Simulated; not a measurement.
# BaMn2Sb2 (I4/mmm): relaxation of cell and atoms with LDA

Aim: the relaxation of cell and atoms of BaMn2Sb2 with LDA.

Program: an electronic-structure code. These are calculated values, not measurements. Logs are shortened: lines on timing, memory, paths and dates and some standing lists are left out, and cuts for length are marked.

## (1) Starting point

Symmetry: I4/mmm, No. 139, tetragonal system. Conventional cell: a = 4.530 Å, b = 4.530 Å, c = 12.944 Å, α = 90.00°, β = 90.00°, γ = 90.00°. Around Ba (site symmetry 4/mmm) lie 8 Sb at 3.66 Å and 8 Mn at 3.95 Å. Sb (site symmetry 4mm) has 4 Mn at 2.70 Å as nearest neighbours. Mn (site symmetry -4m2) is surrounded by 4 Sb at 2.70 Å.

The cell is a database's computed one.

## (2) Relaxation of cell and atoms, LDA, collinear spin, ferromagnetic start

The input, input.yaml:

```yaml
crystal:
  lattice:
    - [-2.265153, 2.265153, 6.471912]
    - [2.265153, -2.265153, 6.471912]
    - [2.265153, 2.265153, -6.471912]
  atoms:
    - { symbol: Ba, position: [0.0, 0.0, 0.0] }
    - { symbol: Sb, position: [0.363767, 0.363767, 0.0] }
    - { symbol: Sb, position: [0.636233, 0.636233, 0.0] }
    - { symbol: Mn, position: [0.25, 0.75, 0.5], spin: 4.0 }
    - { symbol: Mn, position: [0.75, 0.25, 0.5], spin: 4.0 }
hamiltonian:
  xc: lda
  pseudopotentials: { kind: paw }
magnetization:
  spin_polarized: true
kpoints:
  mp_grid: { grid: [8, 8, 8] }
scf:
  occupations: { method: fermi_dirac, width: 0.05 }
output:
  forces: true
  stress: true
  eigenvalues: true
relax:
  f_tol: 0.01
  max_steps: 40
  cell: { stress_tol: 0.05 }
```

Potentials or basis: built-in PAW.

Launch:

```
dft run input.yaml --threads 2 --pin off --max-ram 5632MiB --backend cpu --events-out ev --progress --plain --runs-dir out
```

Output:

```text
Warning: RAYON_NUM_THREADS=2 ignored (pool sized by the plan → 2); use --threads N
basis.fft_grid_basis auto: the FFT boxes are laid along the combinations [[1, 0, 1], [0, 1, 1], [0, 0, 1]] of the cell's own vectors, 4.530, 4.530 and 7.221 Å long. The dense box has 32×32×50 points. Along the cell's own vectors, as sized, it would have 50×50×50, 2.44 times as many. Of the 16 symmetry operations that the crystal satisfies within crystal.symmetry.tolerance (time reversal apart; of a slab, those that keep its plane) the dense box along the cell's own vectors carries 16, and the one as laid loses 12 of those. basis.fft_grid_basis: typed keeps the cell's own vectors: state it where this run's energies or levels are differenced outside the engine with another run's, or held beside a run that keeps those vectors.
Engine: dft, x86_64-unknown-linux-gnu
Pseudopotentials: kind: paw
Pseudopotential: Ba, paw, valence charge 10, recommended cutoff 420 eV (normal), Ba.paw
Pseudopotential: Sb, paw, valence charge 15, recommended cutoff 420 eV (normal), Sb.paw
Pseudopotential: Mn, paw, valence charge 15, recommended cutoff 420 eV (normal), Mn.paw
Functional definition: SPW92
  exchange = slater_x
  correlation = pw_c
Crystal: 5 atoms, lattice volume = 132.827 Å³
Basis set: ecut = 420 eV, 2573 PW (Γ), FFT grids on a1+a3, a2+a3, a3
Bands: 47, of which v1, the nominal top of the filled ones, is band 35 counted from 1 (34 counted from 0)
Symmetry: 16 space group operations
Space group: I4/mmm (ITA 139), of the structure as read, at distance tolerance 5.1e-5 Å
Magnetic group: BNS 139.531 (UNI 1191), of the structure as read, at distance tolerance 5.1e-5 Å
k-points: 59 of 512
Non-local potential: Ba, projectors of the file, l = 0: 3, l = 1: 2, l = 2: 2, l = 3: 2
Non-local potential: Sb, projectors of the file, l = 0: 2, l = 1: 2, l = 2: 2, l = 3: 2
Non-local potential: Mn, projectors of the file, l = 0: 3, l = 1: 2, l = 2: 3, l = 3: 1
PAW form: soft (Blöchl's): semilocal exchange-correlation on the pseudo side does not see the compensation charge
PAW frozen core: Ba, regenerated for the run's functional, and the local potential with it (the file was generated under x = pbe(κ = 0.804, μ = 0.2195149727645171), c = pbe(β = 0.06672455060314922))
PAW frozen core: Sb, regenerated for the run's functional, and the local potential with it (the file was generated under x = pbe(κ = 0.804, μ = 0.2195149727645171), c = pbe(β = 0.06672455060314922))
PAW frozen core: Mn, regenerated for the run's functional, and the local potential with it (the file was generated under x = pbe(κ = 0.804, μ = 0.2195149727645171), c = pbe(β = 0.06672455060314922))
PAW one-centre angular grid: Ba, 194 points (default); XC on 64 Gauss nodes
PAW one-centre angular grid: Sb, 590 points (default); XC on 64 Gauss nodes
[... 244 lines left out ...]
Entropy (-TS):   -0.030589 eV (-6.118 meV/atom)
Fermi energy:    12.510564 eV
--- Per-component energies (eV) ---
  E_band       = -796.411426
  E_kinetic    = 1209.329552
  E_local      = -9637.162259  (includes V_loc(G=0)·N_el)
  E_nonlocal   = 1292.666329
  E_hartree    = 4303.295754
  E_xc         = -672.943006
  E_vxc        = -627.124444  (∫ρ·V_xc dr)
  E_paw        = -16403.746567  (= ΣΔE_a)
  E_vpaw       = -1640.712607  (= ΣTr[D̂ρ^β])
  E_aug_tail   = -0.000026  (compensation charges beyond the density's cutoff)
  E_ewald      = -6228.486181
  E_core_change = 2.168069  (= ΣΔE_core)
  E_smearing   = -0.030589  (= −TS)
  E_closure    = -0.000000  (closes the sum)
  Σ components = -26134.908923   (vs F -26134.908923, Δ=0.00e0)
--- Forces (eV/Å), atoms counted from 1 ---
  atom   1  Ba     0.00000000     0.00000000     0.00000000
  atom   2  Sb     0.00000000     0.00000000     0.00887278
  atom   3  Sb     0.00000000     0.00000000    -0.00887278
  atom   4  Mn     0.00000000     0.00000000     0.00000000
  atom   5  Mn     0.00000000     0.00000000     0.00000000
  max |Σ_I F_I| component: 6.51e-18 eV/Å
--- Stress (GPa, compression-positive) ---
        0.016555       0.000000      -0.000000
        0.000000       0.016555      -0.000000
        0.000000      -0.000000       0.039030
  P = ⅓ Tr σ = 0.0240 GPa (0.240 kbar)
--- Band table (eV; the first three rows and the last of 118) ---
  k-point 0 ↑: bands = ["-66.7328", "-66.7111", "-35.9119", "-35.8885", "-35.8868", "-35.8868", "-35.7820", "-35.7820", "-15.9379", "-15.9379", "-15.9376", "-15.9357", "-15.9357", "-15.9311", "-15.9007", "-15.8971", "-15.8945", "-15.8945", "-15.5046", "-0.9873", "-0.4681", "-0.4681", "1.4257", "3.3117", "7.2887", "8.9094", "9.3574", "9.3574", "9.9267", "10.6068", "10.6068", "10.7210", "11.1900", "11.9049", "12.1007", "12.1007", "12.6327", "12.8794", "13.8801", "14.9368", "14.9368", "15.3997", "16.3631", "16.7916", "17.1594", "17.1594", "17.4865"]
  k-point 1 ↑: bands = ["-66.7312", "-66.7127", "-35.9101", "-35.8901", "-35.8887", "-35.8701", "-35.7994", "-35.7805", "-15.9438", "-15.9382", "-15.9372", "-15.9358", "-15.9343", "-15.9287", "-15.8994", "-15.8982", "-15.8956", "-15.8932", "-15.4802", "-0.9045", "-0.6810", "-0.5750", "1.7674", "3.2587", "7.6695", "9.0178", "9.0206", "9.4289", "9.8729", "10.0572", "10.5770", "10.8246", "11.2765", "11.6807", "11.7635", "11.7915", "12.7300", "12.9590", "13.7345", "13.9955", "14.9840", "15.5200", "16.7064", "16.7418", "16.9326", "17.7510", "18.3975"]
  k-point 2 ↑: bands = ["-66.7273", "-66.7164", "-35.9058", "-35.8941", "-35.8933", "-35.8411", "-35.8295", "-35.7769", "-15.9512", "-15.9400", "-15.9384", "-15.9359", "-15.9269", "-15.9235", "-15.9035", "-15.8984", "-15.8963", "-15.8900", "-15.4266", "-0.9875", "-0.8204", "-0.7205", "2.4492", "3.2197", "8.0430", "8.6999", "8.7316", "9.3270", "9.6253", "10.2931", "10.3125", "10.7783", "10.9969", "11.1096", "11.4726", "11.5445", "12.5720", "12.9227", "13.1428", "13.7152", "15.5459", "15.5938", "16.1669", "16.1709", "16.4510", "17.3035", "18.6535"]
  k-point 58 ↓: bands = ["-64.5532", "-64.5297", "-33.8052", "-33.8052", "-33.7332", "-33.7069", "-33.6896", "-33.6896", "-15.9538", "-15.9515", "-15.9515", "-15.9501", "-15.9501", "-15.9464", "-15.9200", "-15.9183", "-15.9178", "-15.9118", "-15.5141", "-1.0894", "-0.4755", "-0.4755", "2.2171", "2.5195", "8.7302", "9.0532", "10.1766", "10.1766", "11.1673", "11.3361", "11.3361", "11.4550", "12.0838", "13.1341", "13.6420", "13.7411", "13.7411", "14.0931", "14.4856", "14.9609", "14.9609", "16.6044", "16.7360", "17.4524", "18.2318", "18.2318", "18.2418"]
--- Relaxed structure (11 steps of the walk, 10 accepted, 2 SCFs on fresh bases) ---
  F+E_penalty+E_count = -26134.90892329 eV   max|allowed force component| = 8.873e-3 eV/Å   (the final SCF, on the basis selected at the relaxed cell)
  cell:  # Å, volume = 112.5889 Å³
    - [-1.990403585119427, 1.990403585119427, 7.104825736390175]
    - [1.990403585119427, -1.990403585119427, 7.104825736390175]
    - [1.990403585119427, 1.990403585119427, -7.104825736390175]
  atoms:
    - { symbol: Ba, position: [2.4123491301784144e-19, 2.4123491301784024e-19, -1.2014993038713995e-33] }
    - { symbol: Sb, position: [0.3604771156982702, 0.3604771156982702, -5.858799617707054e-34] }
    - { symbol: Sb, position: [0.6395228843017299, 0.6395228843017299, 2.9631820693841913e-34] }
    - { symbol: Mn, position: [0.24999999999999994, 0.7500000000000001, 0.5000000000000001] }
    - { symbol: Mn, position: [0.7500000000000001, 0.24999999999999994, 0.5000000000000001] }
```

Run time: 16 min. Hardware: 2 threads of Intel Xeon at 2.50GHz (Skylake/Cascade Lake), shared host; peak memory 0.83 GiB.

Results:

| Item | Value |
| --- | --- |
| Free energy | -26134.9089 eV |
| Relaxed volume | 22.52 Å³/atom |
| Relaxed cell | a = 7.642 Å, b = 7.642 Å, c = 7.642 Å, α = 149.81°, β = 149.81°, γ = 43.23° |
| Space group after relaxing (to 0.05 Å) | I4/mmm (No. 139) |
| Energy gained by relaxing | 113.2 meV/atom |
| Ionic steps | 12 |
| Pressure after relaxing | 0.0 GPa |
| Largest force after relaxing | 0.009 eV/Å |
| Band gap on the k mesh | none (metal or under the smearing width) |
| Net moment | 4.09 μB per cell |
| Absolute moment | 4.68 μB per cell |
| Site moments | Ba -0.02; Sb -0.06; Mn +2.06 μB |

Forces on the atoms (eV/Å):
```
Ba   0.000  0.000  0.000
Sb   0.000  0.000  0.009
Sb   0.000  0.000 -0.009
Mn   0.000  0.000  0.000
Mn   0.000  0.000  0.000
```

The path:
```
step  energy change (eV)  largest force (eV/Å)  volume (Å³)
   1              0.0000                0.4568       132.83
   2             -0.3453                0.1212       116.28
   3             -0.3662                0.1912       114.49
   4             -0.4481                0.1096       110.44
   5             -0.4968                0.0391       110.26
   6             -0.5458                0.0730       111.99
   7             -0.5606                0.0509       111.41
   8             -0.5659                0.0047       112.69
   9             -0.5661                0.0042       112.55
  10             -0.5658                0.0042       112.55
  11             -0.5659                0.0089       112.59
  12             -0.5659                0.0089       112.59
```

Final structure:
```yaml
crystal:
  lattice:
    - [-1.99040, 1.99040, 7.10483]
    - [1.99040, -1.99040, 7.10483]
    - [1.99040, 1.99040, -7.10483]
  atoms:
    - { symbol: Ba, position: [0.00000, 0.00000, 0.00000] }
    - { symbol: Sb, position: [0.36048, 0.36048, 0.00000] }
    - { symbol: Sb, position: [0.63952, 0.63952, 0.00000] }
    - { symbol: Mn, position: [0.25000, 0.75000, 0.50000] }
    - { symbol: Mn, position: [0.75000, 0.25000, 0.50000] }
```

Levels at points of the mesh, in eV from the Fermi level:
Spin up:
| k point | band 33 | band 34 | band 35 | band 36 | band 37 | band 38 | band 39 | band 40 | band 41 | band 42 |
| --- | --- | --- | --- | --- | --- | --- | --- | --- | --- | --- |
| (0.00, 0.00, 0.00) | -1.32 | -0.61 | -0.41 | -0.41 | 0.12 | 0.37 | 1.37 | 2.43 | 2.43 | 2.89 |
| (0.00, 0.00, -0.50) | -2.06 | -1.38 | -1.28 | -1.06 | -0.90 | -0.90 | 0.31 | 0.64 | 2.76 | 3.19 |
| (0.00, -0.50, 0.00) | -1.57 | -1.52 | -1.38 | -1.36 | -0.03 | 0.46 | 0.81 | 1.70 | 2.02 | 3.69 |
| (-0.50, -0.50, -0.50) | -1.46 | -0.64 | -0.61 | -0.13 | -0.13 | 0.37 | 0.47 | 1.74 | 1.74 | 3.55 |
Spin down:
| k point | band 31 | band 32 | band 33 | band 34 | band 35 | band 36 |
| --- | --- | --- | --- | --- | --- | --- |
| (0.00, 0.00, 0.00) | -1.34 | -0.56 | 0.14 | 0.21 | 1.05 | 1.05 |
| (0.00, 0.00, -0.50) | -1.16 | -0.95 | -0.77 | -0.74 | 0.62 | 0.76 |
| (0.00, -0.50, 0.00) | -0.18 | -0.16 | -0.14 | -0.08 | 0.45 | 0.45 |
| (-0.50, -0.50, -0.50) | -1.17 | -1.06 | -0.43 | 0.62 | 1.13 | 1.23 |

Caveat: the volume moved by over 15 %; the magnetic or orbital state may not be the lowest; the plane-wave basis is chosen anew once the cell has moved, so the energies of steps on either side of that aren't comparable; only a ferromagnetic start was run, and an antiferromagnetic order may lie lower in energy; the PAW data sets come from PBE, with cores solved anew for the run's functional, which leaves a small shift of forces and pressure. The run has no spin-orbit coupling, so splittings on Ba, Sb are missing.
